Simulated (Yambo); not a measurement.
# BaO (Fm-3m) in Yambo: further runs, part 3 of 3

Yambo 5.3.0.

**6. Optical spectrum, PBE**

Contents of optics3.in:

```
optics
chi
tddft
Chimod= "LRC"
% BndsRnXd
 1 | 33 |
%
NGsBlkXd= 3 Ry
% LongDrXd
 1 | 0 | 0 |
%
% QpntsRXd
 1 | 1 |
%
% EnRngeXd
 0 | 20 | eV
%
% DmRngeXd
 0.1 | 0.1 | eV
%
ETStpsXd= 200
LRC_alpha= -0.2
```

Contents of scf.in:

```
&CONTROL
  calculation = 'scf'
  prefix = 'pwscf'
  outdir = './tmp'
  pseudo_dir = './pseudo'
/
&SYSTEM
  ibrav = 0
  nat = 2
  ntyp = 2
  ecutwfc = 84
  nbnd = 14
  occupations = 'smearing'
  smearing = 'fd'
  degauss = 0.00367493
  force_symmorphic = .true.
/
&ELECTRONS
  conv_thr = 4d-10
  electron_maxstep = 120
  mixing_beta = 0.5
/
ATOMIC_SPECIES
Ba   137.3270 Ba.upf
O     15.9990 O.upf
CELL_PARAMETERS angstrom
   0.0000000000    2.7500000000    2.7500000000
   2.7500000000    0.0000000000    2.7500000000
   2.7500000000    2.7500000000    0.0000000000
ATOMIC_POSITIONS crystal
Ba     0.0000000000    0.0000000000    0.0000000000
O      0.5000000000    0.5000000000    0.5000000000
K_POINTS automatic
10 10 10 0 0 0
```

Contents of nscf.in:

```
&CONTROL
  calculation = 'nscf'
  prefix = 'pwscf'
  outdir = './tmp'
  pseudo_dir = './pseudo'
/
&SYSTEM
  ibrav = 0
  nat = 2
  ntyp = 2
  ecutwfc = 84
  nbnd = 38
  occupations = 'fixed'
  force_symmorphic = .true.
/
&ELECTRONS
  conv_thr = 1d-08
  diago_full_acc = .true.
  diago_thr_init = 1d-06
/
ATOMIC_SPECIES
Ba   137.3270 Ba.upf
O     15.9990 O.upf
CELL_PARAMETERS angstrom
   0.0000000000    2.7500000000    2.7500000000
   2.7500000000    0.0000000000    2.7500000000
   2.7500000000    2.7500000000    0.0000000000
ATOMIC_POSITIONS crystal
Ba     0.0000000000    0.0000000000    0.0000000000
O      0.5000000000    0.5000000000    0.5000000000
K_POINTS automatic
10 10 10 0 0 0
```

Potentials or basis: PseudoDojo 0.4.1 SR PBE standard.

Command:

```console
> OMP_NUM_THREADS=1 pw.x -in scf.in > scf.out
> OMP_NUM_THREADS=1 pw.x -in nscf.in > nscf.out
> cd tmp/pwscf.save; p2y; mv SAVE ../..; cd ../..
> OMP_NUM_THREADS=1 yambo
> OMP_NUM_THREADS=1 yambo -F optics3.in -J optics3 -C optics3_out
```

Yambo's report:

```text
[... sections 02.01 to 02.04 as in the set-up run ...]

  [02.05] Energies & Occupations
  ==============================

  [X] === General ===
  [X] Electronic Temperature                        :  0.000000  0.000000 [eV K]
  [X] Bosonic    Temperature                        :  0.000000  0.000000 [eV K]
  [X] Finite Temperature mode                       : no
  [X] El. density                                   :  0.38467E+24 [cm-3]
  [X] Fermi Level                                   :  8.968811 [eV]

  [X] === Gaps and Widths ===
  [X] Conduction Band Min                           :  1.937948 [eV]
  [X] Valence Band Max                              :  0.000000 [eV]
  [X] Filled Bands                                  :   8
  [X] Empty Bands                                   :    9   38
  [X] Direct Gap                                    :  1.937948 [eV]
  [X] Direct Gap localized at k                     :  31
  [X] Indirect Gap                                  :  1.937948 [eV]
  [X] Indirect Gap between kpts                     :  31  31
  [X] Last valence band width                       :  1.565959 [eV]
  [X] 1st conduction band width                     :  3.083067 [eV]

 [03] Transferred momenta grid and indexing
[... 56 lines left out ...]
 [WARNING] [Xd] User bands 1-33 break level degeneracy

 [04] Dipoles
 ============

  [04.01] Setup: observables and procedures
  =========================================

  [WF-Oscillators/G space/Transverse up loader] Normalization (few states)  min/max  :  0.37417E-16   1.0000

  [WR./optics3//ndb.dipoles]------------------------------------------------------
   Brillouin Zone Q/K grids (IBZ/BZ)                :    47  1000    47  1000
   RL vectors                                       :   4645 [WF]
   Fragmentation                                    : yes
   Electronic Temperature                           :  0.000000 [K]
   Bosonic    Temperature                           :  0.000000 [K]
   DIP band range                                   :    1   33
   DIP band range limits                            :   8   9
   DIP e/h energy range                             : -1.000000 -1.000000 [eV]
   RL vectors in the sum                            :   4645
   [r,Vnl] included                                 : yes
   Bands ordered                                    : yes
   Direct v evaluation                              : no
   Approach used                                    : G-space v
   Dipoles computed                                 : R V P [G-space]
   Wavefunctions                                    : Perdew, Burke & Ernzerhof(X)+Perdew, Burke & Ernzerhof(C)

  [WARNING] [r,Vnl^pseudo] included in position and velocity dipoles.

  [WARNING] In case H contains other non local terms, these are neglected

 [05] Optics
 ===========

 [X-CG] R(p) Tot o/o(of R):    7939  200000     100
```

It took 1.8 min on 1 thread of Arm Neoverse V1, shared host; peak memory 0.59 GiB.

Results:

- Band gap on the k mesh, mean-field level: 1.94 eV, direct
- Absorption peak: 7.54 eV
- Electronic dielectric constant along the field: 4.18
- Electronic dielectric constant along the field, independent particles: 4.45

Dielectric function (along the field direction of the input):
```tsv
energy (eV)	real part	imaginary part
0.30	4.19	0.05
0.90	4.26	0.05
1.61	4.47	0.08
2.31	4.96	0.49
3.02	4.60	1.33
3.62	5.02	0.93
4.32	4.97	1.22
5.03	5.50	1.80
5.73	5.26	2.72
6.33	4.94	4.51
7.04	3.33	4.03
7.74	2.46	5.93
8.44	0.21	3.44
9.05	-0.24	3.59
9.75	-0.62	2.03
10.45	-0.26	1.23
11.16	0.38	0.76
11.76	1.31	0.82
12.46	1.07	1.30
13.17	1.65	1.15
13.87	1.19	1.50
14.47	1.54	1.34
15.18	1.67	1.57
15.88	1.07	1.34
16.58	1.14	1.13
17.19	0.98	1.64
17.89	1.08	1.17
18.59	1.21	1.48
19.30	1.08	1.60
20.00	0.93	1.15
```

Caveat: this release of the barium file is off; the long-range kernel's strength is typed, not fitted to the crystal's screening; independent-particle spectra lack excitons; spin-orbit coupling is left out, which moves the levels of the heavy elements. A k mesh can miss the band edges.

**7. Summary**

| task | level | potentials or basis | random integration of the Coulomb term | kernel | terms kept | solver | bands of the transition space (first, last) | gap on the mesh (eV) |
| --- | --- | --- | --- | --- | --- | --- | --- | --- |
| optical spectrum by the Bethe-Salpeter equation | PBEsol | PseudoDojo 0.4.1 SR PBEsol standard | yes | screened exchange | resonant and antiresonant, uncoupled | Haydock recursion | [6, 11] | - |
| optical spectrum | PBE | PseudoDojo 0.4.1 SR PBE standard | - | none (independent particles) | - | - | - | 1.94 |
| optical spectrum | PBE | PseudoDojo 0.4.1 SR PBE standard | - | Hartree (RPA with local fields) | - | - | - | 1.94 |
| optical spectrum | PBE | PseudoDojo 0.4.1 SR PBE standard | - | adiabatic LDA | - | - | - | 1.94 |
| optical spectrum | PBE | PseudoDojo 0.4.1 SR PBE standard | - | long-range correction | - | - | - | 1.94 |

Alike in all rows: no spin polarisation; cell as given; k mesh 10 × 10 × 10; cutoff (eV) 1143; smearing fixed.

Caveats: this release of the barium file is off; spin-orbit coupling is left out, which moves the levels of the heavy elements; independent-particle spectra lack excitons (some runs); these spectra lack excitons (some runs); the transitions start from uncorrected Kohn-Sham levels, so peaks lie too low (some runs); exciton energies and binding change strongly with the k mesh and aren't converged on this one (some runs); the mesh is thin for optics, so peaks and dielectric constants aren't converged (some runs).

Total energies depend on the potentials used, so only differences within one code and one set of settings carry meaning.
